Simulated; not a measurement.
**MoW: a bulk modulus from differences**

It was relaxed at this level from a Materials Project cell.

Level of theory: DFT PBE, scalar-relativistic, plane waves, PAW. The final run on the 2-atom cell used 420 eV, a Γ-centred 22×22×12 mesh, 0.10 eV smearing and no spin polarisation.

```
Mo W
1.0
     1.58550   -2.24635    0.00000
     1.58550    2.24635    0.00000
     0.00000    0.00000    4.48304
Mo W
1 1
Direct
  0.00000 0.00000 0.00000
  0.50000 0.50000 0.50000
```

The cell was set to several volumes, with shape and atoms relaxed at each where symmetry leaves them free. Pressure is positive in compression, and energies count from the lowest row. No row has a gap on its mesh.

```
row  V (Å³/atom)  P (GPa)  ΔE (meV/atom)
  1       14.051    46.84          250.5
  2       14.530    32.22          133.0
  3       15.009        ?              ?
  4       15.488     9.11           13.2
  5       15.967     0.00            0.0
  6       16.446    -7.80           12.0
  7       16.925   -14.47           45.5
  8       17.563   -21.87          118.5
```

**Question.** Find B = −V·ΔP/ΔV from rows 4 and 6 and from rows 1 and 2, and from the two its slope B′ and its value B0 at zero pressure.

**Answer.** Rows 4 and 6 give −(15.488 + 16.446)/2 × (-7.80 − (9.11))/(16.446 − 15.488) = 281.8 GPa at a mean pressure of 0.65 GPa. Rows 1 and 2 give −(14.051 + 14.530)/2 × (32.22 − (46.84))/(14.530 − 14.051) = 436.2 GPa at a mean pressure of 39.53 GPa. So B′ = (436.2 − 281.8)/(39.53 − (0.65)) = 3.97 and B0 = 281.8 − 3.97 × (0.65) = 279.2 GPa. A third-order Birch–Murnaghan fit to all the energies gives B0 = 280.3 GPa and B′ = 4.2.

**Question.** Estimate the pressure and energy of row 3.

**Answer.** From row 5, V0 = 15.967 × (1 + (0.00)/279.2) = 15.967 Å³/atom. Murnaghan's form P = (B0/B′)·[(V0/V)^B′ − 1] gives (279.2/3.97) × [(15.967/15.009)^3.97 − 1] = 19.58 GPa; the computed pressure is 19.75 GPa, so the estimate is off by -0.17 GPa. The work of compression from row 4, with the mean of the two pressures, gives ΔE = 13.2 + (19.58 + 9.11)/2 × (15.488 − 15.009)/160.2 × 1000 = 56.1 meV/atom (1 eV/Å³ = 160.2 GPa); the computed value is 55.9 meV/atom.

Spin–orbit coupling, which can matter for W, is left out. All volumes keep the k mesh of the relaxed cell. A later test with randomly moved atoms came back to the same energy, though modes that don't fit the test's cell weren't probed.

Wall-clock times with 2 atoms in the input, where recorded: PBE fixed-volume relaxation (7 runs), 50 to 77 s each; PBE cell relaxation, 3 min. They ran on one thread of Arm Neoverse V1 or Arm Neoverse V2. Launch command: `dft run input.yaml --threads 1 --pin off --max-ram 2560MiB --backend cpu --events-out ev --progress --plain --runs-dir out`. Each time covers all that its run computed. The hosts were shared, so the times are rough. The program was a development build.
